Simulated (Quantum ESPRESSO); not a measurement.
Input of a Quantum ESPRESSO 7.5 run:

File pw.in:

```
&CONTROL
  calculation = 'scf'
  prefix = 'pwscf'
  outdir = './tmp'
  pseudo_dir = './pseudo'
  tprnfor = .true.
  disk_io = 'nowf'
/
&SYSTEM
  ibrav = 0
  nat = 2
  ntyp = 1
  ecutwfc = 88
  nbnd = 8
  input_dft = 'pbe0'
  occupations = 'fixed'
  nqx1 = 8
  nqx2 = 8
  nqx3 = 6
  ecutfock = 176
/
&ELECTRONS
  conv_thr = 1d-07
  electron_maxstep = 120
  mixing_beta = 0.5
  adaptive_thr = .true.
/
ATOMIC_SPECIES
C     12.0110 C_ONCV_PBE-1.2.upf
CELL_PARAMETERS angstrom
   2.1273203072   -1.2282824400    0.0000000000
   2.1273203072    1.2282824400    0.0000000000
  -1.3790696309    0.0000000000    3.5028300786
ATOMIC_POSITIONS crystal
C      0.1666444700    0.1666444700    0.9999069600
C      0.8333555300    0.8333555300    0.0000930400
K_POINTS automatic
8 8 6 0 0 0
```

Potentials or basis: SG15 PBE 1.2.

Run with:

```sh
$ OMP_NUM_THREADS=1 mpirun -n 4 pw.x -nk 4 -in pw.in > pw.out
```

(1) What does it give for the band gap on the k mesh?

Results:

(1) 2.60 eV, indirect (least direct gap 2.63 eV).

Cost: the PBE0 single point behind this (2 atoms in its input) took 22 min of wall time on 4 MPI ranks of Intel Xeon at 2.5 GHz (Skylake/Cascade Lake). The host was shared, so the time is rough.
